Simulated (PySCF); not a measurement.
# Ge: equation of state with LDA

The system is Ge.

```
Ge
1.0
     0.00000    2.82891    2.82891
     2.82891    0.00000    2.82891
     2.82891    2.82891    0.00000
Ge
2
Direct
  0.75000 0.75000 0.75000
  0.50000 0.50000 0.50000
```

- Program: PySCF 2.14.0
- Task: equation of state
- Functional: LDA
- Potentials or basis: DZVP-MOLOPT-SR/GTH-PBE (potentials made for PBE)
- k mesh: 4 × 4 × 4
- Occupations: fermi-dirac, width 0.05 eV
- Spin: no spin polarisation

```json
{
 "Equilibrium volume": "25.04 Å³/atom (rough: see the caveat)",
 "Bulk modulus": "27 GPa (rough)"
}
```

Energy against volume, from the lowest point:
```csv
volume (Å³/atom),energy (meV/atom)
21.281,81.89
21.733,57.51
22.186,38.56
22.639,24.18
23.092,13.03
23.545,4.83
23.997,0.00
```

Wall time 12 min on 4 threads of Intel(R) Xeon(R) Processor @ 2.50GHz (Skylake/Cascade Lake), with other jobs on the host.

Caveat: the k mesh is coarse (spacing up to 0.48 Å⁻¹), so the values aren't converged; the minimum lies near or beyond the end of the volumes run; the fit is doubtful: noisy points or a state that changes with volume; the potentials were made for another functional, which shifts forces and pressure; the basis of atomic orbitals isn't converged, which shifts pressures, moduli and gaps.
